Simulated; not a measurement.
A plane-wave DFT run (scalar-relativistic PAW potentials unless the input names others): input and command.

```yaml
crystal:
  lattice:
    - [-1.726539, 1.775547, 2.4552591]
    - [1.726539, -1.775547, 2.4552591]
    - [1.726539, 1.775547, -2.4552591]
  atoms:
    - { symbol: Sn, position: [0.0, 0.0, 0.0] }
basis:
  ecutwfc: 420
kpoints:
  mp_grid: { grid: [20, 20, 20] }
hamiltonian:
  xc: lda
scf:
  occupations: { method: gaussian, width: 0.15 }
  mixing: { algorithm: anderson, beta: 0.95, ndim: 1, preconditioner: none }
  max_iter: 80
output:
  forces: true
  eigenvalues: true
  stress: true
```

```bash
dft run input.yaml --threads 1 --pin off --max-ram 2560MiB --backend cpu --events-out ev --progress --plain --runs-dir out
```

Abridged log:
```
Pseudopotentials: kind: paw
Pseudopotential: Sn, paw, valence charge 14, recommended cutoff 420 eV (normal)
Functional definition: SPW92
Crystal: 1 atom, lattice volume = 30.107 Å³
Basis set: ecut = 420 eV, 585 PW (Γ)
Bands: 11, of which v1, the nominal top of the filled ones, is band 7 counted from 1 (6 counted from 0)
Symmetry: 8 space group operations
Space group: Immm (ITA 71), of the structure as read, at distance tolerance 3.1e-5 Å
k-points: 1166 of 8000
Initial density: superposition of atomic densities (neutral atoms: chi_scale 0, normalization atom), corrected by the library's trained network
Initial wavefunctions: pseudopotential atomic-orbital guess
Functional: x = slater, c = lda
SCF iter   1: F=—  HF=-5879.398306 eV  |F-HF|=—  |Δ(HF+E_count)|=         —  Δρ=6.53e-3  dr2=6.15e-3  ethr=1.77e-3  ⟨swp⟩=5.0  Hψ=74021  notcnv=0
SCF iter   2: F=—  HF=-5879.395606 eV  |F-HF|=—  |Δ(HF+E_count)|=   2.70e-3  Δρ=1.82e-3  dr2=6.06e-4  ethr=4.39e-5  ⟨swp⟩=2.0  Hψ=28989  notcnv=0
SCF iter   3: F=—  HF=-5879.395454 eV  |F-HF|=—  |Δ(HF+E_count)|=   1.52e-4  Δρ=1.27e-3  dr2=3.84e-4  ethr=4.33e-6  ⟨swp⟩=2.0  Hψ=20807  notcnv=0
SCF iter   4: F=—  HF=-5879.395365 eV  |F-HF|=—  |Δ(HF+E_count)|=   8.90e-5  Δρ=1.01e-3  dr2=2.55e-4  ethr=2.74e-6  ⟨swp⟩=2.0  Hψ=20814  notcnv=0
SCF iter   5: F=—  HF=-5879.395306 eV  |F-HF|=—  |Δ(HF+E_count)|=   5.92e-5  Δρ=8.22e-4  dr2=1.69e-4  ethr=1.82e-6  ⟨swp⟩=2.0  Hψ=20809  notcnv=0
SCF iter   6: F=—  HF=-5879.395266 eV  |F-HF|=—  |Δ(HF+E_count)|=   3.91e-5  Δρ=6.69e-4  dr2=1.12e-4  ethr=1.21e-6  ⟨swp⟩=2.0  Hψ=20814  notcnv=0
SCF iter   7: F=—  HF=-5879.395241 eV  |F-HF|=—  |Δ(HF+E_count)|=   2.58e-5  Δρ=5.44e-4  dr2=7.40e-5  ethr=7.99e-7  ⟨swp⟩=2.0  Hψ=20825  notcnv=0
SCF iter   8: F=—  HF=-5879.395224 eV  |F-HF|=—  |Δ(HF+E_count)|=   1.71e-5  Δρ=4.43e-4  dr2=4.90e-5  ethr=5.29e-7  ⟨swp⟩=2.0  Hψ=20825  notcnv=0
   ...
SCF iter  17: F=—  HF=-5879.395191 eV  |F-HF|=—  |Δ(HF+E_count)|=   4.18e-7  Δρ=6.92e-5  dr2=1.20e-6  ethr=1.29e-8  ⟨swp⟩=2.0  Hψ=20813  notcnv=0
SCF iter  18: F=—  HF=-5879.395191 eV  |F-HF|=—  |Δ(HF+E_count)|=   2.76e-7  Δρ=5.63e-5  dr2=7.92e-7  ethr=8.54e-9  ⟨swp⟩=2.0  Hψ=20816  notcnv=0
SCF iter  19: F=—  HF=-5879.395190 eV  |F-HF|=—  |Δ(HF+E_count)|=   1.83e-7  Δρ=4.58e-5  dr2=5.24e-7  ethr=5.65e-9  ⟨swp⟩=2.0  Hψ=20827  notcnv=0
SCF iter  20: F=—  HF=-5879.395190 eV  |F-HF|=—  |Δ(HF+E_count)|=   1.21e-7  Δρ=3.73e-5  dr2=3.47e-7  ethr=3.74e-9  ⟨swp⟩=2.0  Hψ=20815  notcnv=0
SCF iter  21: F=—  HF=-5879.395190 eV  |F-HF|=—  |Δ(HF+E_count)|=   8.07e-8  Δρ=3.03e-5  dr2=2.30e-7  ethr=2.48e-9  ⟨swp⟩=2.0  Hψ=20811  notcnv=0
SCF iter  22: F=—  HF=-5879.395190 eV  |F-HF|=—  |Δ(HF+E_count)|=   5.31e-8  Δρ=2.47e-5  dr2=1.52e-7  ethr=1.64e-9  ⟨swp⟩=2.0  Hψ=20825  notcnv=0
SCF iter  23: F=—  HF=-5879.395190 eV  |F-HF|=—  |Δ(HF+E_count)|=   3.51e-8  Δρ=2.01e-5  dr2=1.01e-7  ethr=1.09e-9  ⟨swp⟩=2.0  Hψ=20812  notcnv=0
SCF iter  24: F=-5879.395190 eV  HF=-5879.395190 eV  |F-HF|=8.69e-8  |Δ(HF+E_count)|=   2.33e-8  Δρ=1.63e-5  dr2=6.66e-8  ethr=7.14e-10  ⟨swp⟩=6.3  Hψ=61906  notcnv=0
SCF 1 converged in 24 iterations: F = -5879.395190 eV  dr2 = 6.66e-8
SCF converged after 24 iterations
Stability not checked: this state was not tested for a lower state beside it, because the mixer in use, unlike msr1, does not test its closes by its own steps (another_mixer; see scf.mixing.algorithm and scf.lower_state_search)
Free energy (F): -5879.395190 eV
Harris-Foulkes:  -5879.395190 eV  (|F-HF|=8.69e-8)
Internal energy: -5879.389283 eV  (E = F + TS)
E sigma→0 (E₀):  -5879.392236 eV
Entropy (-TS):   -0.005907 eV (-5.907 meV/atom)
Fermi energy:    9.144631 eV
--- Forces (eV/Å), atoms counted from 1 ---
  atom   1  Sn     0.00000000     0.00000000     0.00000000
--- Stress (GPa, compression-positive) ---
       -6.049263       0.000000       0.000000
        0.000000      -6.354414       0.000000
        0.000000       0.000000      -6.202225
  P = ⅓ Tr σ = -6.2020 GPa (-62.020 kbar)
```

One setting here is unusual or wrong in general: mixing far too strong (scf.mixing: not typed → {"algorithm": "anderson", "beta": 0.95, "ndim": 1, "preconditioner": "none"}). For this cell it did little harm to the result: the run converged in 24 SCF iterations (reference: 6) with an energy at zero smearing within 0.01 meV/atom of the reference's, pressure -6.20 GPa, largest force 0.000 eV/Å, no gap on the mesh. A reference run from the same start on usual settings converged with pressure -6.20 GPa, largest force 0.000 eV/Å, no gap on the mesh.

The run took 21 s on 1 thread of Intel(R) Xeon(R) 6975P-C (Granite Rapids) (shared host), peak memory 0.64 GiB.